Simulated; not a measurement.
## Debugging a calculation of Fe₃Co

Intended: Fe₃Co, PBEsol, plane waves and PAW. The input:

```yaml
crystal:
  lattice:
    - [4.023579445, 0.0, 0.0]
    - [0.0, 4.023579445, 0.0]
    - [0.0, 0.0, 2.82770517]
  atoms:
    - { symbol: Fe, position: [0.5, 0.5, 0.0] }
    - { symbol: Fe, position: [0.5, 0.0, 0.5] }
    - { symbol: Fe, position: [0.0, 0.5, 0.5] }
    - { symbol: Co, position: [0.0, 0.0, 0.0] }
basis:
  ecutwfc: 420
kpoints:
  mp_grid: { grid: [10, 10, 14] }
hamiltonian:
  xc: pbesol
scf:
  occupations: { method: gaussian, width: 0.1 }
  max_iter: 53
output:
  forces: true
  stress: true
  eigenvalues: true
magnetization:
  spin_polarized: true
  initial_magnetization: 9.0
  spin_locking: { lock_magnetization: hard }
```

Command:

```bash
dft run input.yaml --threads 1 --pin off --max-ram 2560MiB --backend cpu --events-out ev --progress --plain --runs-dir out
```

The program printed (HF is the Harris–Foulkes energy, dr2 the density residual in eV):

```text
k-points: 168 of 1400
PAW frozen core: Fe, regenerated for the run's functional, and the local potential with it (the file was generated under x = pbe(κ = 0.804, μ = 0.2195), c = pbe(β = 0.0667))
PAW frozen core: Co, regenerated for the run's functional, and the local potential with it (the file was generated under x = pbe(κ = 0.804, μ = 0.2195), c = pbe(β = 0.0667))
Initial density: superposition of atomic densities
Starting moments: Σ|m| = 9 μB on 4 of 4 sites
SCF iter   1: HF=-18439.697928 eV  Δρ=1.10e-1 (↑4.49e-2 ↓1.10e-1) dr2=5.79e0  dr2_m=8.52e-1  M=9.000 μB ∫|m|=9.116 μB
spin=Collinear: Kerker preconditioning applied to the charge; magnetization (m = ρ↑ − ρ↓) channel mixes plain (no charge-response kernel on spin).
SCF iter   2: HF=-18437.731206 eV  Δρ=6.18e-2 (↑2.40e-2 ↓6.18e-2) dr2=7.16e-1  dr2_m=6.95e-1  M=9.000 μB ∫|m|=9.203 μB
SCF iter   3: HF=-18438.697022 eV  Δρ=2.65e-2 (↑2.65e-2 ↓2.55e-2) dr2=2.51e-2  dr2_m=2.68e-1  M=9.000 μB ∫|m|=9.335 μB
SCF iter   4: HF=-18439.554634 eV  Δρ=1.83e-2 (↑1.52e-2 ↓1.83e-2) dr2=2.63e-1  dr2_m=2.38e-2  M=9.000 μB ∫|m|=9.459 μB
   ...
SCF iter  12: HF=-18439.572581 eV  Δρ=1.43e-5 (↑1.43e-5 ↓1.18e-5) dr2=1.69e-7  dr2_m=6.99e-9  M=9.000 μB ∫|m|=9.491 μB
SCF iter  13: HF=-18439.572580 eV  Δρ=7.60e-6 (↑4.83e-6 ↓7.60e-6) dr2=4.85e-8  dr2_m=1.34e-9  M=9.000 μB ∫|m|=9.491 μB
SCF iter  14: F=-18439.572580 eV  HF=-18439.572580 eV  Δρ=2.97e-6 (↑1.48e-6 ↓2.97e-6) dr2=9.18e-9  dr2_m=3.08e-10  M=9.000 μB ∫|m|=9.491 μB
SCF 1 converged in 14 iterations: F = -18439.572580 eV  dr2 = 9.18e-9
SCF converged after 14 iterations
Stability checked in part: among states of this total moment the steps that led to this state did not find it unstable. No probe was made; neither looks for a lower state of another moment (fixed_total_moment; see scf.lower_state_search)
Magnetization: 9.0000 μB (37.0000 up, 28.0000 down)
Absolute magnetization: 9.4917 μB (∫|ρ↑−ρ↓|, with the PAW one-centre terms)
Per-site moments (μB) at R_I (Å): [(2.2671, 1.0143), (2.5694, 1.0143), (2.5694, 1.0143), (1.7820, 1.0143)]
Free energy (F): -18439.572580 eV
E sigma→0 (E₀):  -18439.566269 eV
Entropy (-TS):   -0.012623 eV (-3.156 meV/atom)
Fermi energy:    18.155125 (↑ 18.092950, ↓ 18.217301) eV
--- Forces (eV/Å), atoms counted from 1 ---
  atom   1  Fe     0.00000000     0.00000000     0.00000000
  atom   2  Fe    -0.00000000     0.00000000     0.00000000
  atom   3  Fe     0.00000000     0.00000000     0.00000000
  atom   4  Co     0.00000000     0.00000000     0.00000000
--- Stress (GPa, compression-positive) ---
       -9.005532       0.000000       0.000000
        0.000000      -9.005532       0.000000
        0.000000       0.000000      -8.948453
  P = ⅓ Tr σ = -8.9865 GPa (-89.865 kbar)
```

Question: What is the cause?
A. Cartesian positions typed as fractional ones
B. An atom listed twice
C. A total moment locked at a wrong value
D. One k-point for a metal
E. Too few SCF iterations allowed

Answer: C. The lock holds the cell at a moment that isn't its own. The cure is the lock released.

Fix (which also takes the iteration limit of the reference run):

```diff
 crystal:
   atoms:
-    - { symbol: Fe, position: [0.5, 0.5, 0.0] }
-    - { symbol: Fe, position: [0.5, 0.0, 0.5] }
-    - { symbol: Fe, position: [0.0, 0.5, 0.5] }
-    - { symbol: Co, position: [0.0, 0.0, 0.0] }
+    - { symbol: Fe, position: [0.5, 0.5, 0.0], spin: 2.49 }
+    - { symbol: Fe, position: [0.5, 0.0, 0.5], spin: 2.83 }
+    - { symbol: Fe, position: [0.0, 0.5, 0.5], spin: 2.83 }
+    - { symbol: Co, position: [0.0, 0.0, 0.0], spin: 1.99 }
 scf:
-  max_iter: 53
 magnetization:
-  initial_magnetization: 9.0
-  spin_locking: { lock_magnetization: hard }
```

Result of the mended run: a pressure of -7.83 GPa, no gap, site moments (μB) Fe +2.37, Fe +2.61 (×2), Co +1.81. The faulty run's energy lay 1.85 meV per atom higher.

Time of the mended run: 88 s on 1 thread of Arm Neoverse V1, with other jobs on the host, peak memory 0.81 GiB.